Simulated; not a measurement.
## Pressure series of ZnO (P6_3mc)

```yaml
crystal:
  lattice:
    - [3.23520, 0.00000, 0.00000]
    - [-1.61760, 2.80176, 0.00000]
    - [0.00000, 0.00000, 5.21143]
  atoms:
    - { symbol: Zn, position: [0.33333, 0.66667, 0.49969] }
    - { symbol: Zn, position: [0.66667, 0.33333, 0.99969] }
    - { symbol: O, position: [0.66667, 0.33333, 0.37932] }
    - { symbol: O, position: [0.33333, 0.66667, 0.87932] }
```

This is the zero-pressure cell under r²SCAN. Cell and atoms are relaxed by PAW (default files of the program, cutoff 500 eV, stress met within about 0.05 GPa) at each pressure, in this structure whether or not another phase would take over; P is the pressure reached, less that of this cell. Levels come from r²SCAN, PAW on the program's default frozen-core files (fitted under PBE), scalar-relativistic; k mesh 8×8×4, fixed occupations, cutoff 500 eV. Conduction levels are in eV over the valence top (at Γ), at fixed fractional wave vectors. Zone-centre phonons come from finite displacements by PAW, without the LO-TO term.

```csv
P (GPa),V/V₀,c/a,Γ,A ∥ z,L (oblique),M ⊥ z,E2 (cm⁻¹),B1 (cm⁻¹)
-1.97,1.0136,1.6115,1.217,3.904,6.248,6.378,94.0,534.5
0.00,1.0000,1.6109,1.237,3.939,6.273,6.438,92.1,544.0
2.02,0.9870,1.6101,1.257,3.972,6.297,6.496,90.1,553.4
4.00,0.9751,1.6097,1.275,4.002,6.318,6.550,88.0,562.2
7.00,0.9584,1.6098,1.301,4.044,6.347,6.627,84.5,575.5
10.00,?,?,?,?,?,?,?,?
15.01,0.9201,1.6084,1.360,4.144,6.410,6.806,74.4,607.4
```

Problem. Fit the third-order Birch-Murnaghan equation to the rows shown.

Solution. With f = [(V₀/V)^(2/3) − 1]/2, the normalised pressure F = P/[3f(1 + 2f)^(5/2)] is 149.8 GPa at f = -0.0045, 150.2 GPa at f = 0.0044, 150.7 GPa at f = 0.0085, 151.2 GPa at f = 0.0144, 152.5 GPa at f = 0.0286. The line F = B₀[1 + (3/2)(B′ − 4)f] gives B₀ = 150.0 GPa and B′ = 4.4.

Problem. What are the volume deformation potentials and pressure coefficients of these levels at zero pressure?

Solution. 

| level | dE/dlnV (eV) | dE/dP = −(dE/dlnV)/B₀ (meV/GPa) | mean slope up to 2.0 GPa (meV/GPa) |
| --- | --- | --- | --- |
| Γ | -1.53 | 10.2 | 9.9 |
| A ∥ z | -2.54 | 17.0 | 16.5 |
| L (oblique) | -1.85 | 12.3 | 11.8 |
| M ⊥ z | -4.46 | 29.7 | 28.9 |

dE/dlnV is the slope of a cubic fit in ln V at V₀. The last column is read from two rows and shows how the slope bends with pressure.

Problem. What mode Grüneisen parameters follow?

Solution. γ = −d ln ω/d ln V at V₀ from a quadratic fit in ln V: E2 -1.52, B1 1.31.

Problem. Fill the row at 10.00 GPa.

Solution. The fits give V/V₀ = 0.9431 and Γ = 1.324 eV. Computed: V/V₀ = 0.9431, c/a = 1.6091, Γ = 1.324, A ∥ z = 4.084, L (oblique) = 6.373, M ⊥ z = 6.698, E2 (cm⁻¹) = 80.9, B1 (cm⁻¹) = 588.1.

Keep in mind: no other phase was computed; many crystals of this kind change structure within this range, and rows or crossings beyond such a change describe a metastable lattice; frozen-core PAW files fitted under PBE, their cores solved anew for the functional of the run; semilocal gaps are low, and the spacing of valleys can be off by tenths of an eV; levels are read at fixed fractional k, so an edge that moves off these points is missed.

Cost: 21 timed runs behind this needed 4.6 to 83 s of wall time each (median 21 s), on one thread of Intel Xeon 6975P-C (Granite Rapids) or Intel Xeon Platinum 8375C (Ice Lake). Among them: r2SCAN relaxation (7 runs, 4 atoms), 12 to 83 s each; r2SCAN phonon run (7 runs), 38 to 46 s each. Launch command: `dft run input.yaml --threads 1 --pin off --max-ram 3072MiB --backend cpu --events-out ev --progress --plain --runs-dir out`. This isn't a like-for-like benchmark. The hosts were shared, so the times are rough. The program was a development build.
